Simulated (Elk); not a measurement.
# SnAs: holes in the core, part 2 of 3

How much does it cost to lift a core electron of SnAs to the lowest free state? Whole and fractional holes are run in a cell of 2 atoms. Runs with the next element on that site test the Z+1 picture of a screened hole. The runs shown use Elk. Its runs: the reference run (Elk); hole of 1 electron in 3d5/2 of atom 1 (Sn) (Elk); hole of 0.5 electron in 3d5/2 of atom 1 (Sn) (Elk); hole of 1 electron in 3d3/2 of atom 1 (Sn) (Elk); atom 1 (Sn) replaced by Sb (Elk).

Elk 11.2.3 with local patches; atomic units in Elk's input and logs; a database cell (COD). The steps go on from the part before.

## (3) Hole of 1 electron in 3d5/2 of atom 1 (Sn), Elk

The COD entry's cell or inner coordinates are ideal or old and differ from later refinements, so a difference from it is no clean test against experiment.

Input file elk.in:

```
tasks
  0
  10

xctype
  3

rgkmax
  7.0

gmaxvr
  12.0

lmaxapw
  8

lmaxo
  6

lmaxi
  3

nrmtscf
  1.5

nempty
  10

epspot
  1e-06

epsengy
  1e-05

maxscl
  120

lradstp
  4

swidth
  0.003

sppath
  './'

avec
  0.00000000000 5.36776705700 5.36776705700
  5.36776705700 0.00000000000 5.36776705700
  5.36776705700 5.36776705700 0.00000000000

atoms
  2
  'Sn_h1.in'
  1
  0.000000000000 0.000000000000 0.000000000000   0.000 0.000 0.000
  'As.in'
  1
  0.500000000000 0.500000000000 0.500000000000   0.000 0.000 0.000

ngridk
  8 8 8

wplot
  150 100 1
  -0.45 0.75
```

Input file Sn_h1.in:

```
 'Sn_h1'    : spsymb
 'tin'                                      : spname
  -50.0000    : spzn
   216395.0922                              : spmass
  0.282843E-06    2.6500    49.2770    600    : rminsp, rmt, rmaxsp, nrmt
  17                                        : nstsp
   1   0   1   2.00000  T    : nsp, lsp, ksp, occsp, spcore
   2   0   1   2.00000  T
   2   1   1   2.00000  T
   2   1   2   4.00000  T
   3   0   1   2.00000  T
   3   1   1   2.00000  T
   3   1   2   4.00000  T
   3   2   2   4.00000  T
   3   2   3   5.00000  T
   4   0   1   2.00000  T
   4   1   1   2.00000  F
   4   1   2   4.00000  F
   4   2   2   4.00000  F
   4   2   3   6.00000  F
   5   0   1   2.00000  F
   5   1   1   1.00000  F
   5   1   2   2.00000  F
   1                                        : apword
    0.1500   0  F                           : apwe0, apwdm, apwve
   0                                        : nlx
   5                                        : nlorb
   0   2                                    : lorbl, lorbord
    0.1500   0  F                           : lorbe0, lorbdm, lorbve
    0.1500   1  F
   1   2                                    : lorbl, lorbord
    0.1500   0  F                           : lorbe0, lorbdm, lorbve
    0.1500   1  F
   2   2                                    : lorbl, lorbord
    0.1500   0  F                           : lorbe0, lorbdm, lorbve
    0.1500   1  F
   1   2                                    : lorbl, lorbord
    0.1500   0  F                           : lorbe0, lorbdm, lorbve
   -3.1993   0  T
   2   2                                    : lorbl, lorbord
    0.1500   0  F                           : lorbe0, lorbdm, lorbve
   -0.9327   0  T
```

Input file As.in:

```
 'As'                                       : spsymb
 'arsenic'                                  : spname
  -33.0000                                  : spzn
   136573.7220                              : spmass
  0.348155E-06    2.4400    44.7786    500    : rminsp, rmt, rmaxsp, nrmt
  12                                        : nstsp
   1   0   1   2.00000  T                   : nsp, lsp, ksp, occsp, spcore
   2   0   1   2.00000  T
   2   1   1   2.00000  T
   2   1   2   4.00000  T
   3   0   1   2.00000  T
   3   1   1   2.00000  T
   3   1   2   4.00000  T
   3   2   2   4.00000  F
   3   2   3   6.00000  F
   4   0   1   2.00000  F
   4   1   1   1.00000  F
   4   1   2   2.00000  F
   1                                        : apword
    0.1500   0  F                           : apwe0, apwdm, apwve
   0                                        : nlx
   5                                        : nlorb
   0   2                                    : lorbl, lorbord
    0.1500   0  F                           : lorbe0, lorbdm, lorbve
    0.1500   1  F
   1   2                                    : lorbl, lorbord
    0.1500   0  F                           : lorbe0, lorbdm, lorbve
    0.1500   1  F
   2   2                                    : lorbl, lorbord
    0.1500   0  F                           : lorbe0, lorbdm, lorbve
    0.1500   1  F
   2   2                                    : lorbl, lorbord
    0.1500   0  F                           : lorbe0, lorbdm, lorbve
   -1.4917   0  T
   0   2                                    : lorbl, lorbord
    0.1500   0  F                           : lorbe0, lorbdm, lorbve
   -0.5401   0  T
```

Run with:

```
OMP_NUM_THREADS=1 elk
```

On the terminal:

```text
┌─────────────────────────────────┐
│ Elk code version 11.2.3 started │
└─────────────────────────────────┘

┌──────────────────┐
│ Current task : 0 │
└──────────────────┘

[...]

┌───────────────────┐
│ Current task : 10 │
└───────────────────┘

Info(writedos):
 Total density of states written to TDOS.OUT

 Partial density of states written to PDOS_Sss_Aaaaa.OUT
 for all species and atoms

 Spin-quantisation axis :    0.000000000       0.000000000       1.000000000

 Eigenvalues of a random matrix symmetrised with the site
 symmetries in the Yₗₘ basis written to ELMIREP.OUT for all
 species and atoms. Degenerate eigenvalues correspond to
 irreducible representations of each site symmetry group

 Interstitial density of states written to IDOS.OUT

 Fermi energy is at zero in plots

 DOS units are states/Hartree/unit cell

┌──────────────────┐
│ Elk code stopped │
└──────────────────┘
```

INFO.OUT:

```text
┌─────────────────────────┐
│ Elk code version 11.2.3 │
└─────────────────────────┘

All units are atomic (Hartree, Bohr, etc.)

┌─────────────────────────────────────────────────┐
│ Ground-state run starting from atomic densities │
└─────────────────────────────────────────────────┘

Lattice vectors :
   0.000000000       5.367767057       5.367767057
   5.367767057       0.000000000       5.367767057
   5.367767057       5.367767057       0.000000000

Reciprocal lattice vectors :
 -0.5852699307      0.5852699307      0.5852699307
  0.5852699307     -0.5852699307      0.5852699307
  0.5852699307      0.5852699307     -0.5852699307

Unit cell volume      :    309.3221197
Brillouin zone volume :   0.8019155361

Muffin-tin inner radius fraction :   0.1000000000E-01

Nuclei treated as point charges

Species : 1 (Sn_h1)
 parameters loaded from : Sn_h1.in
 name : tin
 nuclear charge    :   -50.00000000
 electronic charge :    50.00000000
 atomic mass :    216395.0922
 muffin-tin radius :    2.650000000
 number of radial points in muffin-tin :    897
 inner part over the whole radius :   0.9765254920E-02
 number on inner part of muffin-tin    :    645
 approximate nuclear radius :   0.8828114845E-04
 number of mesh points to nuclear radius :    336
 atomic positions (lattice), magnetic fields (Cartesian) :
  1 :   0.00000000  0.00000000  0.00000000    0.00000000  0.00000000  0.00000000

Species : 2 (As)
 parameters loaded from : As.in
 name : arsenic
 nuclear charge    :   -33.00000000
 electronic charge :    33.00000000
 atomic mass :    136573.7220
 muffin-tin radius :    2.440000000
 number of radial points in muffin-tin :    749
 inner part over the whole radius :   0.9382981839E-02
 number on inner part of muffin-tin    :    533
 approximate nuclear radius :   0.7712558785E-04
 number of mesh points to nuclear radius :    270
 atomic positions (lattice), magnetic fields (Cartesian) :
  1 :   0.50000000  0.50000000  0.50000000    0.00000000  0.00000000  0.00000000

Total number of atoms per unit cell :    2
Total muffin-tin volume :    138.8014654
 ratio of muffin-tin to unit cell volume :   0.4487279008

Spin treatment :
 spin-unpolarised

Number of Bravais lattice symmetries :   48
Number of crystal symmetries         :   48
Crystal has inversion symmetry
Real symmetric eigensolver will be used

k-point grid :      8     8     8
k-point offset :    0.000000000       0.000000000       0.000000000
k-point set is reduced with full crystal symmetry group
Total number of k-points :       29

Muffin-tin radius times maximum |G+k| :    7.000000000
 using average radius
Maximum |G+k| for APW functions       :    2.750491159
Maximum (1/2)|G+k|²                   :    3.782600808
Maximum |G| for potential and density :    12.00000000
Constant for pseudocharge density :    8
 order of it for each species :   15  15
 order of it for pair densities of each species (exact exchange by exxq0 0: 15) :   11   9
Radial integration step length :    4

G-vector grid sizes :     30    30    30
Number of G-vectors :     9185

Maximum angular momentum used for
 APW functions            :    8
 outer part of muffin-tin :    6
 inner part of muffin-tin :    3

Total nuclear charge    :   -83.00000000
Total core charge       :    47.00000000
Total valence charge    :    36.00000000
Total excess charge     :    0.000000000
Total electronic charge :    83.00000000

Effective Wigner radius, rₛ :   0.9617925867

Number of empty states         :     20
Total number of valence states :     39
Total number of core states    :     48

Third-order local-orbitals added for an l without core states : T
Total number of local-orbitals :     37

Exchange-correlation functional :      3     0     0
 Perdew-Wang/Ceperley-Alder, Phys. Rev. B 45, 13244 (1992)
 gradient requirement :    0
 local density approximation (LDA)

Smearing type :    3
 Fermi-Dirac
Smearing width :   0.3000000000E-02
Effective electronic temperature (K) :    947.3250744

Mixing type :    3
 Broyden mixing, J. Phys. A: Math. Gen. 17, L317 (1984)

Kohn-Sham potential initialised from atomic data

┌──────────────────────────────┐
│ Self-consistent loop started │
└──────────────────────────────┘

[... loops 1 to 16 left out ...]

┌──────────────────┐
│ Loop number : 17 │
└──────────────────┘

Energies :
 Fermi                       :     0.27743528249000
 sum of occupied eigenvalues :     -5052.6331894353
 electron kinetic            :      8788.7687911842
 core electron kinetic       :      8343.7584675376
 Coulomb                     :     -16963.832351863
 Coulomb potential           :     -13524.490536475
 nuclear-nuclear             :     -933.87009384551
 electron-nuclear            :     -18554.947862266
 Hartree                     :      2524.9856042479
 Madelung                    :     -10201.587083626
 xc potential                :     -316.91144414456
 exchange                    :     -231.32917849878
 correlation                 :     -7.7391608071253
 electron entropic           :    -0.66557570579460E-03
 total energy                :     -8414.1325655608

Density of states at Fermi energy :    22.49769803
 (states/Hartree/unit cell)

Estimated indirect band gap :   0.9222264204E-02
 from k-point 5 to k-point 29
Estimated direct band gap   :   0.1185931999E-01
 at k-point 24

Charges :
 core                        :    47.00000000
 valence                     :    36.00000000
 interstitial                :    3.316502491
 muffin-tins (core leakage)
  species : 1 (Sn_h1)
   atom 1                    :    48.09179042     (  0.3027895202E-04)
  species : 2 (As)
   atom 1                    :    31.59170709     (  0.1140060197E-03)
 total in muffin-tins        :    79.68349751
 total calculated charge     :    82.99986123
 total charge                :    83.00000000
 error                       :   0.1387683658E-03

┌──────────────────────────────┐
│ Self-consistent loop stopped │
└──────────────────────────────┘

Warning : core states of species 2 leak from the muffin-tin :   0.1140060197E-03

Wrote STATE.OUT
```

EVALCORE.OUT:

```text
Species :    1 (Sn_h1), atom :    1
 n =  1, l =  0, k =  1 :   -1065.475466
 n =  2, l =  0, k =  1 :   -161.8688471
 n =  2, l =  1, k =  1 :   -151.3678981
 n =  2, l =  1, k =  2 :   -142.9024904
 n =  3, l =  0, k =  1 :   -31.69754867
 n =  3, l =  1, k =  1 :   -27.44865049
 n =  3, l =  1, k =  2 :   -25.87385868
 n =  3, l =  2, k =  2 :   -18.38646965
 n =  3, l =  2, k =  3 :   -18.05821265
 n =  4, l =  0, k =  1 :   -4.881381479

Species :    2 (As), atom :    1
 n =  1, l =  0, k =  1 :   -429.3258548
 n =  2, l =  0, k =  1 :   -54.06342982
 n =  2, l =  1, k =  1 :   -48.30401003
 n =  2, l =  1, k =  2 :   -46.96308744
 n =  3, l =  0, k =  1 :   -6.499894881
 n =  3, l =  1, k =  1 :   -4.564700816
 n =  3, l =  1, k =  2 :   -4.379698489
```

Run time: 39 s. Hardware: 1 thread of Intel Xeon Platinum 8175M at 2.50GHz (Skylake/Cascade Lake), shared host; peak memory 0.06 GiB.

Read from it: no gap.

States per cell in windows of 1 eV (zero at the Fermi level; grid of 0.22 eV, so sharp peaks spill over the borders):

| from | to | total | between spheres | As p | Sn p | Sn s |
| --- | --- | --- | --- | --- | --- | --- |
| -10 | -9 | 0.80 | 0.20 | 0.06 | 0.01 | 0.43 |
| -9 | -8 | 0.72 | 0.16 | 0.05 | 0.02 | 0.34 |
| -8 | -7 | 0.29 | 0.06 | 0.02 | 0.01 | 0.11 |
| -7 | -6 | 0.22 | 0.07 | 0.04 | 0.03 | 0.04 |
| -6 | -5 | 0.66 | 0.29 | 0.17 | 0.15 | 0.03 |
| -5 | -4 | 0.89 | 0.37 | 0.25 | 0.22 | 0.01 |
| -4 | -3 | 1.35 | 0.52 | 0.42 | 0.32 | 0.02 |
| -3 | -2 | 1.33 | 0.47 | 0.46 | 0.29 | 0.04 |
| -2 | -1 | 1.02 | 0.35 | 0.31 | 0.22 | 0.06 |
| -1 | 0 | 0.67 | 0.22 | 0.15 | 0.18 | 0.05 |
| 0 | 1 | 0.50 | 0.17 | 0.08 | 0.19 | 0.01 |
| 1 | 2 | 1.27 | 0.41 | 0.28 | 0.39 | 0.04 |
| 2 | 3 | 1.30 | 0.50 | 0.29 | 0.28 | 0.05 |
| 3 | 4 | 1.10 | 0.42 | 0.29 | 0.23 | 0.04 |
| 4 | 5 | 1.37 | 0.58 | 0.32 | 0.26 | 0.03 |

## (4) Hole of 0.5 electron in 3d5/2 of atom 1 (Sn), Elk

elk.in is that of step 3.

Sn_h1.in: that of step 3 with these lines changed.

```diff
@@ -14,3 +14,3 @@
    3   2   2   4.00000  T
-   3   2   3   5.00000  T
+   3   2   3   5.50000  T
    4   0   1   2.00000  T
@@ -22,3 +22,3 @@
    5   1   1   1.00000  F
-   5   1   2   2.00000  F
+   5   1   2   1.50000  F
    1                                        : apword
```

As.in is that of step 3.

Run with:

```
OMP_NUM_THREADS=1 elk
```

On the terminal:

```text
┌─────────────────────────────────┐
│ Elk code version 11.2.3 started │
└─────────────────────────────────┘

┌──────────────────┐
│ Current task : 0 │
└──────────────────┘

[...]

┌───────────────────┐
│ Current task : 10 │
└───────────────────┘

Info(writedos):
 Total density of states written to TDOS.OUT

 Partial density of states written to PDOS_Sss_Aaaaa.OUT
 for all species and atoms

 Spin-quantisation axis :    0.000000000       0.000000000       1.000000000

 Eigenvalues of a random matrix symmetrised with the site
 symmetries in the Yₗₘ basis written to ELMIREP.OUT for all
 species and atoms. Degenerate eigenvalues correspond to
 irreducible representations of each site symmetry group

 Interstitial density of states written to IDOS.OUT

 Fermi energy is at zero in plots

 DOS units are states/Hartree/unit cell

┌──────────────────┐
│ Elk code stopped │
└──────────────────┘
```

INFO.OUT:

```text
┌─────────────────────────┐
│ Elk code version 11.2.3 │
└─────────────────────────┘

All units are atomic (Hartree, Bohr, etc.)

┌─────────────────────────────────────────────────┐
│ Ground-state run starting from atomic densities │
└─────────────────────────────────────────────────┘

Lattice vectors :
   0.000000000       5.367767057       5.367767057
   5.367767057       0.000000000       5.367767057
   5.367767057       5.367767057       0.000000000

Reciprocal lattice vectors :
 -0.5852699307      0.5852699307      0.5852699307
  0.5852699307     -0.5852699307      0.5852699307
  0.5852699307      0.5852699307     -0.5852699307

Unit cell volume      :    309.3221197
Brillouin zone volume :   0.8019155361

Muffin-tin inner radius fraction :   0.1000000000E-01

Nuclei treated as point charges

Species : 1 (Sn_h1)
 parameters loaded from : Sn_h1.in
 name : tin
 nuclear charge    :   -50.00000000
 electronic charge :    50.00000000
 atomic mass :    216395.0922
 muffin-tin radius :    2.650000000
 number of radial points in muffin-tin :    897
 inner part over the whole radius :   0.9765254920E-02
 number on inner part of muffin-tin    :    645
 approximate nuclear radius :   0.8828114845E-04
 number of mesh points to nuclear radius :    336
 atomic positions (lattice), magnetic fields (Cartesian) :
  1 :   0.00000000  0.00000000  0.00000000    0.00000000  0.00000000  0.00000000

Species : 2 (As)
 parameters loaded from : As.in
 name : arsenic
 nuclear charge    :   -33.00000000
 electronic charge :    33.00000000
 atomic mass :    136573.7220
 muffin-tin radius :    2.440000000
 number of radial points in muffin-tin :    749
 inner part over the whole radius :   0.9382981839E-02
 number on inner part of muffin-tin    :    533
 approximate nuclear radius :   0.7712558785E-04
 number of mesh points to nuclear radius :    270
 atomic positions (lattice), magnetic fields (Cartesian) :
  1 :   0.50000000  0.50000000  0.50000000    0.00000000  0.00000000  0.00000000

Total number of atoms per unit cell :    2
Total muffin-tin volume :    138.8014654
 ratio of muffin-tin to unit cell volume :   0.4487279008

Spin treatment :
 spin-unpolarised

Number of Bravais lattice symmetries :   48
Number of crystal symmetries         :   48
Crystal has inversion symmetry
Real symmetric eigensolver will be used

k-point grid :      8     8     8
k-point offset :    0.000000000       0.000000000       0.000000000
k-point set is reduced with full crystal symmetry group
Total number of k-points :       29

Muffin-tin radius times maximum |G+k| :    7.000000000
 using average radius
Maximum |G+k| for APW functions       :    2.750491159
Maximum (1/2)|G+k|²                   :    3.782600808
Maximum |G| for potential and density :    12.00000000
Constant for pseudocharge density :    8
 order of it for each species :   15  15
 order of it for pair densities of each species (exact exchange by exxq0 0: 15) :   11   9
Radial integration step length :    4

G-vector grid sizes :     30    30    30
Number of G-vectors :     9185

Maximum angular momentum used for
 APW functions            :    8
 outer part of muffin-tin :    6
 inner part of muffin-tin :    3

Total nuclear charge    :   -83.00000000
Total core charge       :    47.50000000
Total valence charge    :    35.50000000
Total excess charge     :    0.000000000
Total electronic charge :    83.00000000

Effective Wigner radius, rₛ :   0.9617925867

Number of empty states         :     20
Total number of valence states :     39
Total number of core states    :     48

Third-order local-orbitals added for an l without core states : T
Total number of local-orbitals :     37

Exchange-correlation functional :      3     0     0
 Perdew-Wang/Ceperley-Alder, Phys. Rev. B 45, 13244 (1992)
 gradient requirement :    0
 local density approximation (LDA)

Smearing type :    3
 Fermi-Dirac
Smearing width :   0.3000000000E-02
Effective electronic temperature (K) :    947.3250744

Mixing type :    3
 Broyden mixing, J. Phys. A: Math. Gen. 17, L317 (1984)

Kohn-Sham potential initialised from atomic data

┌──────────────────────────────┐
│ Self-consistent loop started │
└──────────────────────────────┘

[... loops 1 to 16 left out ...]

┌──────────────────┐
│ Loop number : 17 │
└──────────────────┘

Energies :
 Fermi                       :     0.26048899058368
 sum of occupied eigenvalues :     -5040.8114176948
 electron kinetic            :      8797.3832349830
 core electron kinetic       :      8364.6324674048
 Coulomb                     :     -16980.587584229
 Coulomb potential           :     -13520.130602870
 nuclear-nuclear             :     -933.87009384551
 electron-nuclear            :     -18593.025168415
 Hartree                     :      2546.3076780323
 Madelung                    :     -10220.522282793
 xc potential                :     -318.06404980733
 exchange                    :     -232.18274368882
 correlation                 :     -7.7531936742337
 electron entropic           :    -0.62096114237565E-03
 total energy                :     -8423.1409075697

Density of states at Fermi energy :    20.28009738
 (states/Hartree/unit cell)

Estimated indirect band gap :   0.6030459124E-02
 from k-point 10 to k-point 3
Estimated direct band gap   :   0.4411673567E-01
 at k-point 10

Charges :
 core                        :    47.50000000
 valence                     :    35.50000000
 interstitial                :    3.235946236
 muffin-tins (core leakage)
  species : 1 (Sn_h1)
   atom 1                    :    48.16768555     (  0.3880583773E-04)
  species : 2 (As)
   atom 1                    :    31.59636821     (  0.1139541928E-03)
 total in muffin-tins        :    79.76405376
 total calculated charge     :    82.99979157
 total charge                :    83.00000000
 error                       :   0.2084309710E-03

┌──────────────────────────────┐
│ Self-consistent loop stopped │
└──────────────────────────────┘

Warning : core states of species 2 leak from the muffin-tin :   0.1139541928E-03

Wrote STATE.OUT
```

EVALCORE.OUT:

```text
Species :    1 (Sn_h1), atom :    1
 n =  1, l =  0, k =  1 :   -1064.688112
 n =  2, l =  0, k =  1 :   -161.0565215
 n =  2, l =  1, k =  1 :   -150.5528689
 n =  2, l =  1, k =  2 :   -142.0881144
 n =  3, l =  0, k =  1 :   -31.13375913
 n =  3, l =  1, k =  1 :   -26.87178755
 n =  3, l =  1, k =  2 :   -25.31178428
 n =  3, l =  2, k =  2 :   -17.77501222
 n =  3, l =  2, k =  3 :   -17.45121118
 n =  4, l =  0, k =  1 :   -4.686946698

Species :    2 (As), atom :    1
 n =  1, l =  0, k =  1 :   -429.3364596
 n =  2, l =  0, k =  1 :   -54.07418208
 n =  2, l =  1, k =  1 :   -48.31473129
 n =  2, l =  1, k =  2 :   -46.97381166
 n =  3, l =  0, k =  1 :   -6.510544757
 n =  3, l =  1, k =  1 :   -4.575339003
 n =  3, l =  1, k =  2 :   -4.390331408
```

Wall time 42 s (1 thread of Intel Xeon Platinum 8175M at 2.50GHz (Skylake/Cascade Lake), shared host); peak memory 0.06 GiB.

Read from it: no gap.

(Continued in part 3 of 3.)
